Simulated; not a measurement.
Relaxing Al9Co2

These are results of DFT PBE, scalar-relativistic, plane waves, PAW, not measurements. Cutoff 420 eV, Γ-centred k mesh, Gaussian smearing, no spin polarisation in the final step.

This is the end of a relaxation of cell and atoms.

```
CELL_PARAMETERS angstrom
6.19637 0.00000 0.00000
0.00000 6.28408 0.00000
-0.74192 0.00000 8.52025
ATOMIC_POSITIONS crystal
Al 0.50000 0.00000 0.50000
Al 0.50000 0.50000 0.00000
Al 0.09454 0.03349 0.23216
Al 0.90546 0.53349 0.26784
Al 0.90546 0.96651 0.76784
Al 0.09454 0.46651 0.73216
Al 0.41241 0.71005 0.27053
Al 0.58759 0.21005 0.22947
Al 0.58759 0.28995 0.72947
Al 0.41241 0.78995 0.77053
Al 0.10943 0.80813 0.50296
Al 0.89057 0.30813 0.99704
Al 0.89057 0.19187 0.49704
Al 0.10943 0.69187 0.00296
Al 0.28496 0.38593 0.45617
Al 0.71504 0.88593 0.04383
Al 0.71504 0.61407 0.54383
Al 0.28496 0.11407 0.95617
Co 0.23619 0.38145 0.16656
Co 0.76381 0.88145 0.33344
Co 0.76381 0.61855 0.83344
Co 0.23619 0.11855 0.66656
```

Formation energies are uncorrected and refer to the elements' standard structures at the same level.

What space group does it have?

P2_1/c (No. 14). Conventional cell: a = 6.196 Å, b = 6.284 Å, c = 8.552 Å, β = 95.0°. Al on Wyckoff site d (2 atoms of the primitive cell) is coordinated by 2 Co at 2.38 Å and 8 Al at 2.70–2.78 Å; Al on Wyckoff site e (4 atoms of the primitive cell) is coordinated by 2 Co at 2.44–2.48 Å and 2 Al at 2.71–2.78 Å (next Al at 2.83 Å); Al on Wyckoff site e (4 atoms of the primitive cell) has 2 Co at 2.45–2.47 Å and 3 Al at 2.70–2.76 Å (next Al at 2.83 Å); Al on Wyckoff site e (4 atoms of the primitive cell) is coordinated by 2 Co at 2.49–2.52 Å and 10 Al at 2.71–2.92 Å.

How far does it lie from the elements in energy?

-0.32 eV/atom.

Is it a metal?

Yes, bands cross the Fermi level on the 6×6×6 mesh.

The final run used a 6×6×6 mesh on its 22-atom cell and 0.10 eV smearing. The k mesh leaves about 4 meV/atom of noise in metals.

Cost: 2 runs of about 18 core-minutes in all, on Arm Neoverse V2 (shared hosts).